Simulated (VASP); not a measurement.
Crystal: SrTl.

```
Sr Tl
1.0
     4.06285    0.00000    0.00000
     0.00000    4.06285    0.00000
     0.00000    0.00000    4.06285
Sr Tl
1 1
Direct
  0.00000 0.00000 0.00000
  0.50000 0.50000 0.50000
```

The cell comes from a database or a generator and needn't be the stable form of this composition.

| Quantity | Value |
| --- | --- |
| Program | VASP 6.6.1 |
| Task | relaxation of cell and atoms |
| Functional | PBE |
| Potentials or basis | VASP PAW PBE potentials, release 64 (Sr_sv, Tl_d) |
| Cutoff | 600 eV |
| k mesh | 14 × 14 × 14 |
| Occupations | gaussian, width 0.1 eV |
| Spin | no spin polarisation |

At the start: pressure 1.1 GPa; volume 33.53 Å³/atom.

Problem. Where does the relaxation end?

Solution. Over 3 steps the energy falls by 4.1 meV/atom and the volume is 34.82 Å³/atom (+3.8 %); space group Pm-3m (No. 221, to 0.05 Å).

The path:
```tsv
step	energy change (eV)	largest force (eV/Å)	pressure (GPa)	volume (Å³)
1	0.0000	0.0000	1.06	67.06
2	-0.0079	0.0000	0.15	69.23
3	-0.0081	0.0000	0.00	69.63
```

Final structure:
```xyz
2
Lattice="4.1140 0.0000 0.0000 0.0000 4.1140 0.0000 0.0000 0.0000 4.1140" Properties=species:S:1:pos:R:3 pbc="T T T"
Sr    0.0000    0.0000    0.0000
Tl    2.0570    2.0570    2.0570
```

The PBE cell relaxation behind this (2 atoms in its input) took 3.5 min of wall time on one MPI rank of Intel Xeon Platinum 8375C (Ice Lake). The command was `mpirun -np 1 vasp_std > vasp.out`. The host was shared with other jobs, which can slow a run.
